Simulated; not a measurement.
# Co2N: a trial structure relaxed

Where does Co2N go from the start given, structure reported for this formula (Pnnm, No. 58)?

Method: DFT PBE, scalar-relativistic, plane waves, PAW.

## Step 1: Starting point

The structure is orthorhombic, space group Pnnm (No. 58). Conventional cell: a = 4.344 Å, b = 4.606 Å, c = 2.854 Å, α = 90.00°, β = 90.00°, γ = 90.00°. Co (site symmetry m) has 3 N at 1.88 to 1.94 Å as nearest neighbours. N (site symmetry 2/m) has 6 Co at 1.88 to 1.94 Å as nearest neighbours.

As a file:

```cif
data_structure
_symmetry_space_group_name_H-M 'Pnnm'
_symmetry_Int_Tables_number 58
_cell_length_a 4.3443
_cell_length_b 4.6056
_cell_length_c 2.8535
_cell_angle_alpha 90.000
_cell_angle_beta 90.000
_cell_angle_gamma 90.000
_cell_volume 57.09
loop_
_atom_site_label
_atom_site_type_symbol
_atom_site_symmetry_multiplicity
_atom_site_Wyckoff_symbol
_atom_site_fract_x
_atom_site_fract_y
_atom_site_fract_z
_atom_site_occupancy
Co1 Co 4 g 0.73900 0.67500 0.00000 1
N1 N 2 a 0.00000 0.00000 0.00000 1
```

## Step 2: A first look at the start

input.yaml reads:

```yaml
crystal:
  lattice:
    - [4.3443, 0.0, 0.0]
    - [0.0, 4.6056, 0.0]
    - [0.0, 0.0, 2.8535]
  atoms:
    - { symbol: Co, position: [0.739, 0.675, 0.0], spin: 3.0 }
    - { symbol: Co, position: [0.239, 0.825, 0.5], spin: 3.0 }
    - { symbol: Co, position: [0.261, 0.325, 0.0], spin: 3.0 }
    - { symbol: Co, position: [0.761, 0.175, 0.5], spin: 3.0 }
    - { symbol: "N", position: [0.0, 0.0, 0.0] }
    - { symbol: "N", position: [0.5, 0.5, 0.5] }
basis:
  ecutwfc: 420
kpoints:
  mp_grid: { grid: [4, 4, 6] }
hamiltonian:
  xc: pbe
scf:
  occupations: { method: gaussian, width: 0.1 }
  lower_state_search: "off"
output:
  forces: true
  stress: true
  eigenvalues: true
  populations: true
magnetization:
  spin_polarized: true
```

Run with:

```console
> dft run input.yaml --threads 1 --pin off --max-ram 2560MiB --backend cpu --events-out ev --progress --plain --runs-dir out
```

Log, cut to the lines that bear on the results:

```text
Warning: RAYON_NUM_THREADS=1 ignored (pool sized by the plan → 1); use --threads N
[...]
Pseudopotentials: kind: paw
Pseudopotential: Co, paw, valence charge 17, recommended cutoff 420 eV (normal), Co.paw
Pseudopotential: N, paw, valence charge 5, recommended cutoff 420 eV (normal), N.paw
Functional definition: PBE
[...]
Crystal: 6 atoms, lattice volume = 57.093 Å³
Basis set: ecut = 420 eV, 1121 PW (Γ), exchange–correlation on 60×64×40 points (8 copies of the dense FFT grid, shifted against one another)
Bands: 54, of which v1, the nominal top of the filled ones, is band 39 counted from 1 (38 counted from 0)
Symmetry: 8 space group operations
Space group: Pnnm (ITA 58), of the structure as read, at distance tolerance 3.9e-5 Å
Magnetic group: BNS 58.393 (UNI 491), of the structure as read, at distance tolerance 3.9e-5 Å
k-points: 36 of 96
[...]
WARN: the starting moments were not kept: the SCF closed with an absolute magnetisation of 1.7e-4 μB, where they sum to 12 μB in size (4 sites). That is at most 0.1 of that sum. Measured as dr2_m measures the in/out step, that magnetisation stands 1.8e-8 eV from none, at or under the [...]
--- Forces (eV/Å), atoms counted from 1 ---
  atom   1  Co    -0.29362441    -0.04725309    -0.00000000
  atom   2  Co    -0.29362441     0.04725309     0.00000000
  atom   3  Co     0.29362441     0.04725309     0.00000000
  atom   4  Co     0.29362441    -0.04725309    -0.00000000
  atom   5  N      0.00000000    -0.00000000    -0.00000000
  atom   6  N      0.00000000     0.00000000    -0.00000000
[...]
--- Stress (GPa, compression-positive) ---
      -10.561419      -0.000000      -0.000000
       -0.000000     -10.239318       0.000000
       -0.000000       0.000000     -10.639213
  P = ⅓ Tr σ = -10.4800 GPa (-104.800 kbar)
--- Band table (eV; the first three rows and the last of 72) ---
[...]
--- Löwdin populations: 6 sites ---
  site symbol       q [e]    m [muB]
     0     Co     16.4699    -0.0000
     1     Co     16.4699    -0.0000
     2     Co     16.4699    -0.0000
     3     Co     16.4699    -0.0000
     4      N      5.7144    -0.0000
     5      N      5.7144    -0.0000
  spilling = 0.008865 (of n_electrons = 78.000000)
```

It took 14 s on 1 thread of Intel Xeon 6975P-C (Granite Rapids), shared host; peak memory 0.46 GiB.

Per atom:

| atom | Löwdin electrons |
| --- | --- |
| Co1 | 16.47 |
| Co2 | 16.47 |
| Co3 | 16.47 |
| Co4 | 16.47 |
| N5 | 5.71 |
| N6 | 5.71 |

The Löwdin counts miss 0.69 of the 78 electrons, which the atomic orbitals do not span, so they are no charges.

The probe gives pressure -10.5 GPa, largest force 0.30 eV/Å, gap on this mesh none (metal). With stress or forces this large, a rough relaxation on a coarse mesh goes ahead of the careful one.

[end of part 1 of 4]
